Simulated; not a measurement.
Input and command of a calculation (plane waves; scalar-relativistic PAW potentials unless the input names others):

```yaml
crystal:
  lattice:
    - [2.6134033183, 0.0, 0.0]
    - [0.0, 2.6134033183, 0.0]
    - [0.0, 0.0, 3.9201049775]
  atoms:
    - { symbol: Al, position: [0.0, 0.0, 0.0] }
    - { symbol: Ru, position: [0.5, 0.5, 0.5] }
basis:
  ecutwfc: "30 meV"
kpoints:
  mp_grid: { grid: [18, 18, 18] }
hamiltonian:
  xc: pbe
scf:
  occupations: { method: gaussian, width: 0.15 }
  max_iter: 80
output:
  forces: true
  eigenvalues: true
  stress: true
```

```bash
dft run input.yaml --threads 1 --pin off --max-ram 2560MiB --backend cpu --events-out ev --progress --plain --runs-dir out
```

Will this input run?

The program refuses it, because of a cutoff in the wrong unit (basis.ecutwfc: 420 → "30 meV"). With the sound run's settings it is accepted.

Abridged log:
```
Error: inconsistent input (basis.ecutwfc, kpoints): the smallest per-k basis holds n_pw = 0 plane waves (k-point 1, counted from 0 among those solved) but the deck needs at least 11 band(s) per channel, and no run solves more bands than the smallest per-k basis has plane waves; raise basis.ecutwfc until the smallest per-k basis, which caps the automatic band count, holds at least 11 plane waves
```